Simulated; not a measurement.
## BeCo: how the free axis answers a strain

BeCo, Pm-3m, a = 2.593 Å. The structure is a COD entry; whether it is the stable form wasn't checked. The program: PBE, PAW, 420 eV, Γ-centred 16×16×16 mesh on 2 atoms, Gaussian smearing 0.10 eV; collinear spin, largest moment 0.4 μB. Series: uniaxial strain along a, with b, c and atoms relaxed; x is the strain in per cent. y is the change of c in per cent of 2.593 Å.

| x (%) | y (%) |
| --- | --- |
| -3.0 | 0.96 |
| -2.0 | 0.64 |
| -1.0 | 0.32 |
| 0.0 | 0.00 |
| 1.0 | -0.30 |
| 2.0 | -0.60 |
| 3.0 | ? |

Question: Fit y = c1 x + c2 x² to the other rows, say what c1 measures, and predict the missing y.

Answer: Least squares on the rows shown. y = −0.3088 x + 0.004203 x². So −c1 = 0.309 is Poisson's ratio for this pair of axes. At x = 3.0 the fit asked for gives -0.89 %. The run gave -0.89 %, the same to the digits shown.

Wall-clock times with 2 atoms in the input, where recorded: PBE single point, 10 s; PBE cell relaxation (6 runs), 78 to 85 s each. They ran on one thread (processor not recorded). This isn't a like-for-like benchmark. The program was a development build.
